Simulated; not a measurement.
# YB6, relaxed

The start is YB6, a known structure type filled with other elements, at an estimated volume. Where does it settle when we relax cell and atoms, and what is it like there?

Computed, not measured: unnamed code, DFT, r2SCAN, no spin polarisation, plane waves, PAW.

**The experiment to reproduce.**

Yttrium hexaboride, $\mathrm{YB_6}$: measured properties of the cubic phase

Q: What is the lattice constant of the $Pm\bar{3}m$ phase, and does composition matter?

A: X-ray diffraction on three zone-melted crystals with different $T_c$ gave the same value, $a = 4.1001 \pm 0.0005$ Å [3]. A boron-deficient crystal, $\mathrm{YB_{5.7}}$, gave $4.1002 \pm 0.0005$ Å, and $a$ was found almost insensitive to the Y/B ratio [1]. Powder refinements of binary alloys annealed at 780 °C do show a change, from $4.10030 \pm 0.00004$ Å for the Y-rich composition to $4.10332 \pm 0.00005$ Å for the B-rich one [4]. Real crystals also contain vacancies: hydrostatic weighing of one with both Y and B vacancies gave $3.559 \pm 0.006$ g/cm³ [3], against roughly 3.7 g/cm³ for full occupancy.

Q: How stiff and how anharmonic is the lattice?

A: A Rose-Vinet fit to room-temperature diffraction data up to 320 kbar gives a bulk modulus of 1659 kbar, or 165.9 GPa [2]. Thermal expansion and specific heat at low temperature give a Grüneisen parameter of $9 \pm 1$, representative of the lowest-frequency phonons [1]. Resolving the expansivity into separate modes gives about 7 for the mode near 8 meV [1].

Q: At what temperature does it become superconducting?

A: It depends on the sample: two floating-zone crystals in one study had $T_c$ of 5.9 and 7.5 K at ambient pressure [2]. Between them lie 7.15 K, the midpoint of the specific-heat jump [1], and $6.95 \pm 0.15$ K, the midpoint of the susceptibility change in another crystal [5]. Higher $T_c$ was found to go with lower boron content, though an influence of strain could not be excluded [1]. Pressure lowers $T_c$: the 5.9 K crystal falls to 4.8 K at 28 kbar [2].

Q: Which vibration matters most, and how strong is the coupling?

A: A low-energy yttrium vibration stands out. Point contacts with a Pt tip show it as a small feature at 7.6 meV once a magnetic field has driven the crystal normal [6]; specific heat places a peak in the phonon density of states near 8 meV [1]. Neither is a zone-centre frequency. The coupling constant $\lambda$ is 1.01 from $T_c$ and specific heat with $\mu^* = 0.10$ assumed, and changing $\mu^*$ by 0.05 moves it by 0.15 [1]. Resistivity gives a transport value of 1.04 [1], a strong-coupling analysis about 0.96 [3], and earlier tunnelling work, quoted with $\mu^* = 0$, 0.90 [1].

Q: What does the low-temperature specific heat give?

A: A normal-state fit from 1.2 to 7.5 K gives $\gamma = 0.58$ mJ/(K² gat), where one gat is a seventh of a mole of $\mathrm{YB_6}$, and a Debye temperature of 706 K counting all atoms, or 369 K counting only acoustic modes [1]. The measured $\gamma$ contains the enhancement $1+\lambda$, so it is larger than what a bare band-structure density of states would give.

Sources

[1] "Superconductivity mediated by a soft phonon mode: specific heat, resistivity, thermal expansion and magnetization of YB6" (2005, arXiv:cond-mat/0510572)
[2] "High pressure effect on superconductivity of YB6" (2014, arXiv:1407.4583)
[3] "Lattice instability and enhancement of superconductivity in YB$_6$" (2016, arXiv:1608.08902)
[4] "Electronic and Structural Properties of MPtxB6–2x (M = Y, Yb): Structural Disorder in an Octahedral Boron Framework" (2023, doi:10.1021/acs.inorgchem.3c01526)
[5] "Microscopic properties of vortex state in YB6 probed by muon spin rotation" (2007, arXiv:0705.3309)
[6] "Point-contact spectroscopy of the phononic mechanism of superconductivity in YB6" (2013, arXiv:1303.7321)

The values used for the comparison:

A printed reference work, data compilation, original work of 1961 reports, for a bulk crystal of YB6: lattice constant a 4.101 Å.

How close the calculation comes is told below.

## (1) Geometry

Symmetry: Pm-3m, No. 221, cubic system. The conventional cell has a = 4.110 Å, b = 4.110 Å, c = 4.110 Å, α = 90.00°, β = 90.00°, γ = 90.00°. Y (site symmetry m-3m) is surrounded by 24 B at 3.03 Å. B (site symmetry 4mm) is surrounded by 5 B at 1.70 Å.

The coordinates stand in the input below.

The first density is read from a saved solution for the starting cell.

## (2) The walk to rest

input.yaml reads:

```yaml
crystal:
  lattice:
    - [4.109752, 0.0, 0.0]
    - [0.0, 4.109752, 0.0]
    - [0.0, 0.0, 4.109752]
  atoms:
    - { symbol: "Y", position: [0.0, 0.0, 0.0] }
    - { symbol: B, position: [0.5, 0.5, 0.207] }
    - { symbol: B, position: [0.5, 0.5, 0.793] }
    - { symbol: B, position: [0.207, 0.5, 0.5] }
    - { symbol: B, position: [0.793, 0.5, 0.5] }
    - { symbol: B, position: [0.5, 0.207, 0.5] }
    - { symbol: B, position: [0.5, 0.793, 0.5] }
  symmetry: { tolerance: 0.0003 }
kpoints:
  mp_grid: { grid: [8, 8, 8], shift: [0, 0, 0] }
magnetization:
  spin_polarized: false
scf:
  occupations: { method: methfessel_paxton, width: 0.2457 }
  lower_state_search: "off"
hamiltonian:
  pseudopotentials: { kind: paw }
  xc: r2scan
basis:
  ecutwfc: 500
  fft_grid_basis: typed
relax:
  max_steps: 40
  cell: { p_target: 0.0 }
output:
  forces: true
  stress: true
  eigenvalues: true
  bader: true
  populations: true
  elf: true
  write_potential: true
  volumetric_format: npy
  dos:
    e_range: [-12, 8]
    de: 0.05
    projected: { site_lists: { B: [B], "Y": ["Y"] } }
  write_density: true
checkpoint:
  read: saved_state
```

The run is started by

```console
$ dft run input.yaml --threads 2 --pin off --max-ram 3584MiB --backend cpu --events-out ev --progress --plain --runs-dir out
```

Standard output, shortened:

```text
Warning: RAYON_NUM_THREADS=2 ignored (pool sized by the plan → 2); use --threads N
[...]
Pseudopotentials: kind: paw
Pseudopotential: Y, paw, valence charge 11, recommended cutoff 500 eV (meta_gga), Y.paw
Pseudopotential: B, paw, valence charge 3, recommended cutoff 500 eV (meta_gga), B.paw
Functional definition: r2SCAN
[...]
Crystal: 7 atoms, lattice volume = 69.414 Å³
Basis set: ecut = 500 eV, 1791 PW (Γ), exchange–correlation on 120×120×120 points (64 copies of the dense FFT grid, shifted against one another)
Bands: 22, of which v1, the nominal top of the filled ones, is band 15 counted from 1 (14 counted from 0)
Symmetry: 48 space group operations
Space group: Pm-3m (ITA 221), of the structure as read, at distance tolerance 1.2e-3 Å
k-points: 35 of 512
[...]
SCF iter   1: F=—  HF=-4802.096219 eV  |F-HF|=—  |Δ(HF+E_count)|=         —  Δρ=7.89e-4  dr2=1.53e-4  dr2_τ=9.46e-4  ethr=6.45e-7  ⟨swp⟩=3.1  Hψ=5636  notcnv=0
[...]
relax step   1: F+E_penalty+E_count = -4802.09830982 eV  Δ(F+E_penalty+E_count) = +0.000e0 eV  max|allowed force component| = 2.204e0 eV/Å  Δτ_max = 0.0000 Å  P = +0.029 GPa  Ω = 69.414 Å³  (5 SCF iters, dr2 threshold 1.00e-7 eV, accepted)
[...]
relax step   3: F+E_penalty+E_count = -4802.32075621 eV  Δ(F+E_penalty+E_count) = -4.766e-2 eV  max|allowed force component| = 1.194e-3 eV/Å  Δτ_max = 0.0144 Å  P = +0.720 GPa  Ω = 68.093 Å³  energy of the carried Pulay correction = +1.559e-4 eV  (5 SCF iters, dr2 threshold 7.00e-7 eV, accepted)
[...]
relax step   4: F+E_penalty+E_count = -4802.32131791 eV  Δ(F+E_penalty+E_count) = -5.617e-4 eV  max|allowed force component| = 6.349e-3 eV/Å  Δτ_max = 0.0003 Å  P = -0.077 GPa  Ω = 68.397 Å³  energy of the carried Pulay correction = +1.199e-4 eV  (4 SCF iters, dr2 threshold 7.00e-7 eV, accepted)
[...]
SCF iter   1: F=—  HF=-4802.321325 eV  |F-HF|=—  |Δ(HF+E_count)|=         —  Δρ=1.10e-4  dr2=8.34e-6  dr2_τ=4.02e-6  ethr=2.93e-8  ⟨swp⟩=2.1  Hψ=3673  notcnv=0
[...]
```

## (3) The log goes on

The log, continued:

```text
SCF iter   2: F=—  HF=-4802.321328 eV  |F-HF|=—  |Δ(HF+E_count)|=   3.17e-6  S|Δr|=    0.00e0  Δρ=6.32e-5  dr2=2.89e-6  dr2_τ=2.59e-8  ethr=2.88e-8  ⟨swp⟩=2.1  Hψ=1102  notcnv=0
SCF iter   3: F=-4802.321327 eV  HF=-4802.321327 eV  |F-HF|=2.38e-9  |Δ(HF+E_count)|=   1.03e-6  S|Δr|=    0.00e0  Δρ=3.52e-6  dr2=5.44e-9  dr2_τ=1.97e-9  ethr=5.17e-11  ⟨swp⟩=7.2  Hψ=4604  notcnv=0
SCF 5 converged in 3 iterations: F = -4802.321327 eV  dr2 = 5.44e-9
relax step   5: F+E_penalty+E_count = -4802.32132695 eV  Δ(F+E_penalty+E_count) = -9.038e-6 eV  max|allowed force component| = 1.068e-2 eV/Å  Δτ_max = 0.0003 Å  P = -0.001 GPa  Ω = 68.363 Å³  energy of the carried Pulay correction = +1.239e-4 eV  (3 SCF iters, dr2 threshold 1.50e-8 eV, accepted)
Crystal: 7 atoms, lattice volume = 68.365 Å³
iter 1 solved again at ethr=1.22e-8 eV; its pass at ethr=3.10e-3 eV (dr2=3.54e-6 eV) is discarded
SCF iter   1: F=—  HF=-4802.321333 eV  |F-HF|=—  |Δ(HF+E_count)|=         —  Δρ=6.09e-5  dr2=3.60e-6  dr2_τ=7.44e-7  ethr=1.22e-8  ⟨swp⟩=1.6  Hψ=3490  notcnv=0
preconditioner: auto → Kerker (q_TF=auto, 2.365 Å⁻¹)  [metal: Δε(μ)=0.104 eV  Ē_g=10.463 eV  σ=0.246 eV  W_gap=0.33  n_scr=18 (ndim 8)  ℏωp=20.6 eV  f_vac=0.000  D(μ)=0.64/eV (n_scr^D=0)]
SCF iter   2: F=—  HF=-4802.321332 eV  |F-HF|=—  |Δ(HF+E_count)|=   7.19e-7  S|Δr|=    0.00e0  Δρ=3.38e-5  dr2=1.11e-6  dr2_τ=5.52e-9  ethr=1.22e-8  ⟨swp⟩=1.1  Hψ=788  notcnv=0
SCF iter   3: F=-4802.321331 eV  HF=-4802.321331 eV  |F-HF|=8.17e-10  |Δ(HF+E_count)|=   4.16e-7  S|Δr|=    0.00e0  Δρ=1.49e-6  dr2=8.39e-10  dr2_τ=1.39e-10  ethr=2.46e-11  ⟨swp⟩=6.9  Hψ=4466  notcnv=0
SCF 6 converged in 3 iterations: F = -4802.321331 eV  dr2 = 8.39e-10
relax step   6: F+E_penalty+E_count = -4802.32133140 eV  Δ(F+E_penalty+E_count) = -4.448e-6 eV  max|allowed force component| = 1.123e-4 eV/Å  Δτ_max = 0.0001 Å  P = -0.000 GPa  Ω = 68.365 Å³  energy of the carried Pulay correction = +1.236e-4 eV  (3 SCF iters, dr2 threshold 7.12e-9 eV, accepted)
Initial wavefunctions: pseudopotential atomic-orbital guess (no wavefunctions were taken with the density)
iter 1 solved again at ethr=1.43e-8 eV; its pass at ethr=3.10e-3 eV (dr2=4.16e-6 eV) is discarded
SCF iter   1: F=—  HF=-4802.321218 eV  |F-HF|=—  |Δ(HF+E_count)|=         —  Δρ=1.55e-5  dr2=1.66e-8  dr2_τ=1.27e-7  ethr=1.43e-8  ⟨swp⟩=4.6  Hψ=6461  notcnv=0
SCF iter   2: F=—  HF=-4802.321220 eV  |F-HF|=—  |Δ(HF+E_count)|=   1.76e-6  S|Δr|=    0.00e0  Δρ=8.27e-6  dr2=4.94e-9  dr2_τ=6.56e-9  ethr=5.74e-11  ⟨swp⟩=2.3  Hψ=1292  notcnv=0
SCF iter   3: F=—  HF=-4802.321220 eV  |F-HF|=—  |Δ(HF+E_count)|=   1.97e-8  S|Δr|=    0.00e0  Δρ=3.25e-7  dr2=8.19e-11  dr2_τ=8.30e-12  ethr=1.70e-11  ⟨swp⟩=2.0  Hψ=1259  notcnv=0
SCF iter   4: F=-4802.321220 eV  HF=-4802.321220 eV  |F-HF|=3.64e-12  |Δ(HF+E_count)|=  5.46e-11  S|Δr|=    0.00e0  Δρ=8.27e-8  dr2=2.24e-12  dr2_τ=8.29e-13  ethr=1.00e-12  ⟨swp⟩=7.6  Hψ=3587  notcnv=0
SCF 7 converged in 4 iterations: F = -4802.321220 eV  dr2 = 2.24e-12
relax step   7: F+E_penalty+E_count = -4802.32122007 eV  Δ(F+E_penalty+E_count) = +1.113e-4 eV  max|allowed force component| = 1.120e-4 eV/Å  Δτ_max = 0.0000 Å  P = -0.002 GPa  Ω = 68.365 Å³  stress off target by 1.62e-3 GPa  SCF on the basis re-selected at this cell (its energy is not comparable with the rows above)  (4 SCF iters)
basis re-selected at this cell: Δ(F+E_penalty+E_count) = +1.113e-4 eV, ΔP = -0.001 GPa vs the last step (what re-selecting the basis moved, of the pressure what is left beyond the Pulay correction that the steps carried, after the strain that the cell walked since its last selection, with what the two solves' SCF thresholds leave and, on support functions, any second-order correction that the steps lacked; it is no measure of the basis error at this ecutwfc). This SCF's stress stands 1.62e-3 GPa from its target on what of the cell is left free (relax.cell.stress_tol is 5.00e-2 GPa) and its largest allowed force component is 1.12e-4 eV/Å (relax.f_tol is 1.00e-2 eV/Å): within both
SCF converged after 4 iterations
Stability not checked: this state was not tested for a lower state beside it, because cold or Methfessel-Paxton smearing, or corrected tetrahedra, fill the levels in a way that the test cannot read (fill_not_monotonic; see scf.lower_state_search)
Free energy (F): -4802.321220 eV
Harris-Foulkes:  -4802.321220 eV  (|F-HF|=3.64e-12)
Internal energy: -4802.321773 eV  (E = F + TS)
E sigma→0 (E₀):  -4802.321358 eV
Entropy (-TS):   0.000553 eV (0.079 meV/atom)
Fermi energy:    11.775690 eV
--- Per-component energies (eV) ---
  E_band       = -56.401646
  E_kinetic    = 607.227034
  E_local      = -668.014120  (includes V_loc(G=0)·N_el)
  E_nonlocal   = 116.677956
  E_hartree    = 202.495185
  E_xc         = -360.377119
  E_vxc        = -475.118868  (∫ρ·V_xc dr)
  E_paw        = -3322.128803  (= ΣΔE_a)
  E_vpaw       = -66.289583  (= ΣTr[D̂ρ^β])
  E_aug_tail   = -0.000006  (compensation charges beyond the density's cutoff)
  E_vtau       = 24.125597  (kinetic-family band-sum trace: ∫τ·v_τ [+ j·A + Jᵃ·Aᵃ] dr)
  E_ewald      = -1377.937294
  E_core_change = -0.264606  (= ΣΔE_core)
  E_smearing   = 0.000553  (= −TS)
  E_closure    = -0.000000  (closes the sum)
  Σ components = -4802.321220   (vs F -4802.321220, Δ=0.00e0)
--- Forces (eV/Å), atoms counted from 1 ---
  atom   1  Y     -0.00000000     0.00000000    -0.00000000
  atom   2  B      0.00000000     0.00000000     0.00011205
  atom   3  B     -0.00000000    -0.00000000    -0.00011205
  atom   4  B      0.00011205    -0.00000000    -0.00000000
  atom   5  B     -0.00011205     0.00000000     0.00000000
  atom   6  B      0.00000000     0.00011205     0.00000000
  atom   7  B     -0.00000000    -0.00011205    -0.00000000
  max |Σ_I F_I| component: 1.21e-17 eV/Å
--- Stress (GPa, compression-positive) ---
       -0.001620      -0.000000       0.000000
       -0.000000      -0.001620      -0.000000
        0.000000      -0.000000      -0.001620
  P = ⅓ Tr σ = -0.0016 GPa (-0.016 kbar)
--- Band table (eV; the first three rows and the last of 35) ---
  k-point 0: bands = ["-34.1721", "-13.4354", "-13.4354", "-13.4354", "-5.4185", "2.6525", "3.0668", "3.0668", "3.0668", "4.0734", "4.0734", "9.6455", "9.6455", "9.6455", "12.8537", "12.8537", "12.8537", "12.8779", "12.8779", "14.9920", "14.9920", "14.9920"]
  k-point 1: bands = ["-34.1715", "-13.4521", "-13.4335", "-13.4335", "-5.3522", "1.8048", "3.1077", "3.1077", "3.1825", "4.1394", "5.0023", "9.1759", "9.1759", "9.7218", "11.4386", "13.0242", "13.4284", "13.4284", "14.3918", "14.7212", "14.7212", "14.7639"]
  k-point 2: bands = ["-34.1700", "-13.4921", "-13.4288", "-13.4288", "-5.1802", "0.7637", "3.2137", "3.2137", "3.3239", "4.3140", "6.4212", "8.3781", "8.3781", "9.9276", "10.2403", "13.4173", "13.5944", "13.5944", "14.2236", "15.3437", "15.3437", "15.4497"]
  k-point 34: bands = ["-34.1599", "-13.5037", "-13.5037", "-13.5037", "-4.3351", "0.7316", "0.7316", "0.7316", "5.4464", "5.4464", "5.4464", "9.0212", "9.0212", "9.0212", "14.6631", "14.6631", "14.9141", "15.0679", "15.0679", "15.0679", "16.2398", "18.3711"]
--- Relaxed structure (6 steps of the walk, 6 accepted, 1 SCFs on fresh bases) ---
  F+E_penalty+E_count = -4802.32122007 eV   max|allowed force component| = 1.120e-4 eV/Å   (the final SCF, on the basis selected at the relaxed cell)
  cell:  # Å, volume = 68.3651 Å³
    - [4.0889477717394485, -9.328723168125674e-34, -6.620384183831124e-35]
    - [-9.328723168125674e-34, 4.0889477717394485, -6.419766481290786e-35]
    - [-6.620384183831124e-35, -6.419766481290786e-35, 4.0889477717394485]
  atoms:
    - { symbol: Y, position: [-3.0432606370757534e-19, -2.430839765837629e-19, -1.2248417424763194e-19] }
    - { symbol: B, position: [0.5, 0.5, 0.19895142034228225] }
    - { symbol: B, position: [0.5, 0.5, 0.8010485796577177] }
    - { symbol: B, position: [0.19895142034228225, 0.5, 0.5] }
    - { symbol: B, position: [0.8010485796577177, 0.5, 0.5] }
    - { symbol: B, position: [0.5, 0.19895142034228225, 0.5] }
    - { symbol: B, position: [0.5, 0.8010485796577177, 0.5] }
--- Löwdin populations: 7 sites ---
  site symbol       q [e]
     0      Y      9.7392
     1      B      3.1962
     2      B      3.1962
     3      B      3.1962
     4      B      3.1962
     5      B      3.1962
     6      B      3.1962
  spilling = 0.002872 (of n_electrons = 29.000000)
--- Bader charges: 7 sites ---
  site symbol  charge [e]  shift [e]
     0      Y      1.9314     0.0000
     1      B     -0.3219     0.0000
     2      B     -0.3219     0.0000
     3      B     -0.3219     0.0000
     4      B     -0.3219     0.0000
     5      B     -0.3219     0.0000
     6      B     -0.3219     0.0000
  estimated error of the sums over rays = 2.4e-4 e
```

Run time: 44 s. Hardware: 2 threads of Arm Neoverse V2, shared host; peak memory 0.49 GiB.

Relaxation path:

```
step  energy from step 1 (eV/cell)  largest force component (eV/Å)  pressure (GPa)  volume (Å³)
   1                        0.0000                          2.2043            0.03        69.41
   2                       -0.1748                          1.0577            2.38        67.84
   3                       -0.2224                          0.0012            0.72        68.09
   4                       -0.2230                          0.0063           -0.08        68.40
   5                       -0.2230                          0.0107            0.00        68.36
   6                       -0.2230                          0.0001            0.00        68.37
   7                       -0.2229                          0.0001            0.00        68.37
```

Step 1 is the start. Step 7 repeats the geometry before on a plane-wave basis chosen anew for that cell, so the energy can jump there without any move; the table keeps such jumps.

| input's cell | before | after | change |
| --- | --- | --- | --- |
| a (Å) | 4.110 | 4.089 | -0.5 % |
| b (Å) | 4.110 | 4.089 | -0.5 % |
| c (Å) | 4.110 | 4.089 | -0.5 % |
| volume (Å³/atom) | 9.92 | 9.77 | -1.5 % |

The largest move, 0.03 Å, apart from the change of the cell, is shared by several atoms, B2 among them.

## (4) Density of states

Counts of states in windows (eV from the Fermi level; tetrahedra), total and projected:

```
from    to  total   B s   B p   Y d
-8.0  -7.0   0.96  0.20  0.68  0.07
-7.0  -6.0   2.08  0.25  1.64  0.14
-6.0  -5.0   2.08  0.14  1.74  0.16
-5.0  -4.0   2.66  0.15  2.26  0.23
-4.0  -3.0   3.17  0.12  2.87  0.15
-3.0  -2.0   0.91  0.02  0.81  0.07
-2.0  -1.0   0.31  0.00  0.17  0.13
-1.0   0.0   0.64  0.01  0.30  0.32
 0.0   1.0   0.97  0.03  0.41  0.50
 1.0   2.0   2.17  0.14  0.80  1.17
```

The bands computed are complete only to about 3.0 eV above the Fermi level.

## (5) Atomic charges

By element, from the tables in the log (a charge is positive for electrons lost): Löwdin charges also hold the electrons that the projection spills.

| element | atoms | Bader charge (e) | Bader volume (Å³) | Löwdin charge (e) |
| --- | --- | --- | --- | --- |
| Y | 1 | +1.93 | 15.1 | +1.26 |
| B | 6 | -0.32 | 8.9 | -0.20 |

## (6) Fields in real space

Maps in the plane spanned by a and c at height 0.500 along b (axes of the input's cell), one cell: a runs left to right (12 points from zero), c bottom to top (12 points), 90° apart. These are the smooth PAW fields, not the true ones near the nuclei.

Valence density. Ten steps from '0' (0.06 e/Å³) to '9' (1.10 e/Å³), finer at the low end (step k begins (100^(k/10) - 1)/99 of the way up):
```
124679997642
345688788654
566789798766
778899999887
998998889989
997798889779
998998889989
778899999887
566789798766
345688788654
124679997642
013579997531
```

ELF. Ten even steps from '0' (0.00) to '9' (0.96):
```
112467876421
223551015532
545772027754
865786368756
971264346217
980033233008
971264346217
865786368756
545772027754
223551015532
112467876421
012589998521
```

Atoms within 0.2 Å of the plane, in fractions of a and c: B at (0.50, 0.20), B at (0.50, 0.80), B at (0.20, 0.50), B at (0.80, 0.50).

At the density minimum on some short contacts:

```
contact  length (Å)  minimum at (fraction)  density (e/Å³)  ELF
  B2–B3       1.627             none clear               –    –
```

```
fraction  B2–B3
     0.2  0.812
     0.3   1.06
     0.4   1.11
     0.5    1.1
     0.6   1.11
     0.7   1.06
     0.8  0.812
```

(Smooth valence density in e/Å³ at fractions of each contact.)

## (7) Outcome

```
                                                 quantity                                                                      value
                                                    moves                                                                          5
                                            energy gained                                                              31.9 meV/atom
                                             largest move                                                                 0.03 Å (B)
                     space group (0.01 Å), before / after                                                              Pm-3m / Pm-3m
                                                     cell  a = 4.089 Å, b = 4.089 Å, c = 4.089 Å, α = 90.00°, β = 90.00°, γ = 90.00°
                                                   volume                                                      9.77 Å³/atom (-1.5 %)
                                      pressure at the end                                                                   0.00 GPa
                                                character                                                                      metal
density of states, mean within 0.25 eV of the Fermi level                                                       0.79 per eV per cell
                                            Bader charges                                                         Y +1.93, B -0.32 e
```

In words: The volume shrank by 1.5 %, and the largest move of an atom is 0.03 Å apart from the change of the cell; the energy fell by 31.9 meV per atom. With 48 symmetry operations imposed, the end may be a saddle point towards distortions that break them. It is a metal; within 0.25 eV of the Fermi level the density of states averages 0.79 per eV per cell, mostly Y d (50 %) and B p (44 %). By Bader's partition Y gives up most (+1.93 e) and B takes most (-0.32 e).

A measured lattice constant a of YB6 is 4.101 Å (a printed reference work, data compilation, original work of 1961); the calculated 4.089 Å misses it by -0.3 %. The calculation has no thermal expansion or zero-point motion, which count for tenths of a per cent.

Limits of this run: wide smearing.
